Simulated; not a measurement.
# RuP2 (P2Ru-type): a single-point run

Aim: a sound single-point run of RuP2 (P2Ru-type). The structure is shown as the input types it.

Method: DFT PBE, scalar-relativistic, plane waves, PAW.

## Step 1: The structure to begin with

It takes space group Pnnm (No. 58, orthorhombic). Conventional cell: a = 5.113 Å, b = 5.888 Å, c = 2.875 Å, α = 90.00°, β = 90.00°, γ = 90.00°. P (site symmetry m) is surrounded by 1 P at 2.23 Å and 3 Ru at 2.34 to 2.37 Å. Around Ru (site symmetry 2/m) lie 6 P at 2.34 to 2.37 Å.

Coordinates:

```cif
data_structure
_symmetry_space_group_name_H-M 'Pnnm'
_symmetry_Int_Tables_number 58
_cell_length_a 5.1129
_cell_length_b 5.8877
_cell_length_c 2.8750
_cell_angle_alpha 90.000
_cell_angle_beta 90.000
_cell_angle_gamma 90.000
_cell_volume 86.55
loop_
_atom_site_label
_atom_site_type_symbol
_atom_site_symmetry_multiplicity
_atom_site_Wyckoff_symbol
_atom_site_fract_x
_atom_site_fract_y
_atom_site_fract_z
_atom_site_occupancy
P1 P 4 g 0.16181 0.37247 0.00000 1
Ru1 Ru 2 a 0.00000 0.00000 0.00000 1
```

## Step 2: The calculation

input.yaml reads:

```yaml
crystal:
  lattice:
    - [5.112886104143, -2.673488799541e-33, 2.005116599656e-33]
    - [-3.078203455711e-33, 5.88771897251, 2.567477124611e-19]
    - [1.124995455414e-33, 1.251119422362e-19, 2.87499983407]
  atoms:
    - { symbol: P, position: [0.1618078397829, 0.3724702840212, -2.616852572782e-20] }
    - { symbol: P, position: [0.8381921602171, 0.6275297159788, 2.616852572782e-20] }
    - { symbol: P, position: [0.6618078397829, 0.1275297159788, 0.5] }
    - { symbol: P, position: [0.3381921602171, 0.8724702840212, 0.5] }
    - { symbol: Ru, position: [-5.796839969682e-70, 6.134272866138e-21, -8.156630584998e-56] }
    - { symbol: Ru, position: [0.5, 0.5, 0.5] }
basis:
  ecutwfc: 420
  ecutrho_ratio: 4
kpoints:
  mp_grid: { grid: [6, 4, 8] }
hamiltonian:
  xc: pbe
scf:
  occupations: { method: gaussian, width: 2.0 }
  max_iter: 100
output:
  forces: true
  stress: true
```

Command:

```bash
$ dft run input.yaml --threads 4 --pin off --max-ram 8192MiB --backend cpu --events-out ev --progress --plain --runs-dir out
```

**Question.** How will this run end, and is anything wrong with its input?

The program finished normally. That alone doesn't make the input a sound one.

Look at the input: scf.occupations.width is 2.0. Occupations are smeared over electronvolts, wider than many features of the bands.

Run again and compare: set scf.occupations.width to 0.05.

Run times: of two timed runs behind this (inputs of 6 atoms), the shorter took 2.4 s of wall time and the longer 2.8 s, on 4 threads of Arm Neoverse V1. For example: PBE single point, 2.4 s. The hosts were shared, so the times are rough. The program was a development build.
